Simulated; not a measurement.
Nb, bcc: geometry optimisation

Method: DFT, BLYP, plane waves (420 eV) with PAW, scalar-relativistic. The PAW files were generated under PBE, with cores re-solved for the functional.

k-point mesh 13×13×13, Fermi-Dirac smearing 0.05 eV, starting moments 1.00 μB. Cell and atoms relax.

Starting structure:

```yaml
crystal:
  lattice:
    - [-1.65020, 1.65020, 1.65020]
    - [1.65020, -1.65020, 1.65020]
    - [1.65020, 1.65020, -1.65020]
  atoms:
    - { symbol: Nb, position: [0.00000, 0.00000, 0.00000] }
```

Q: What cell does the relaxation end in?

A: Im-3m with a = 3.349 Å; 18.78 Å³ per atom against 17.98 at the start (4.5 %).

Q: How much energy does the relaxation gain?

A: 18.3 meV per atom.

Path of the relaxation (the plane waves are chosen anew near the end, which can shift the energy a little):

| step | E − E(final) (meV/atom) | V (Å³/atom) | P (GPa) | max force (eV/Å) |
| --- | --- | --- | --- | --- |
| 0 | 18.28 | 17.975 | 7.54 | 0.000 |
| 1 | 0.61 | 18.913 | -1.09 | 0.000 |
| 2 | 0.14 | 18.785 | -0.04 | 0.000 |
| 3 | 0.00 | 18.785 | -0.03 | 0.000 |

Q: Which magnetic state does it end in?

A: non-magnetic.

Run time: the BLYP relaxation behind this needed 11 s of wall time on 2 threads (processor not recorded). The program was a development build.
